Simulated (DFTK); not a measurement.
Runs of DFTK 0.8.2 on PbO (Litharge). The structure is tetragonal, space group P4/nmm (No. 129). The conventional cell has a = 3.990 Å, b = 3.990 Å, c = 5.010 Å, α = 90.00°, β = 90.00°, γ = 90.00°. Pb (site symmetry 4mm) is surrounded by 4 O at 2.33 Å. O (site symmetry -4m2) has 4 Pb at 2.33 Å as nearest neighbours. 

| task | level | potentials or basis | cell | k mesh | cutoff (eV) | gap on the mesh (eV) | pressure (GPa) | largest force (eV/Å) |
| --- | --- | --- | --- | --- | --- | --- | --- | --- |
| band structure | PBEsol | SG15 1.2 (PBE) | as given | 5 × 5 × 4 | 1225 | - | -0.5 | 0.26 |
| band structure | AM05 | SG15 1.2 (PBE) | as given | 5 × 5 × 4 | 1225 | - | (b) | (a) |
| band structure | BJ06 | SG15 1.2 (PBE) | as given | 5 × 5 × 4 | 1225 | 1.72 | - | - |
| band structure | WC | SG15 1.2 (PBE) | as given | 5 × 5 × 4 | 1225 | - | -0.5 | 0.24 |
| single point | PBEsol | dojo.nc.sr.pbesol.v0_4_1.standard.upf (PBEsol) | atoms moved at random, drawn with an rms of 0.05 Å | 7 × 7 × 6 | 1143 | 1.30 | -0.7 | 0.48 |

Alike in all rows: no spin polarisation; smearing fermi-dirac 0.05 eV.

**Question.** Estimate the missing entries.

**Answer.** (a) 0.29; (b) 0.3.

Caveats: the potentials were made for another functional, which shifts forces and pressure (some runs); spin-orbit coupling is left out, which moves the levels of the heavy elements (some runs); spin-orbit coupling is left out, which as a rule narrows the gap of such compounds by several tenths of an eV (some runs); the program leaves the constant c of mgga_x_tb09 at 1, so the potential is Becke-Johnson's (BJ06) and not Tran and Blaha's, with levels but no total energy (some runs); the mesh misses the band edges, which the band path finds closer together (some runs); an odd mesh through Γ misses points on the zone boundary, where band edges often lie (some runs).

A k mesh can miss the band edges, and the runs leave out spin-orbit coupling on Pb.

Runs at the PBE level aren't shown here.

Cost: 5 timed runs behind this (inputs of 4 atoms) needed 3.3 to 22 min of wall time each (median 3.8 min), on one thread of AMD EPYC 9R45 (Zen 5) or Intel Xeon 6975P-C (Granite Rapids). Among them: WC band structure, 3.3 min; AM05 band structure, 3.7 min; PBEsol band structure, 3.8 min; PBEsol single point, 22 min. Launch command: `julia --threads=1 run.jl`. This isn't a like-for-like benchmark. The hosts were shared with other jobs, which can slow a run.
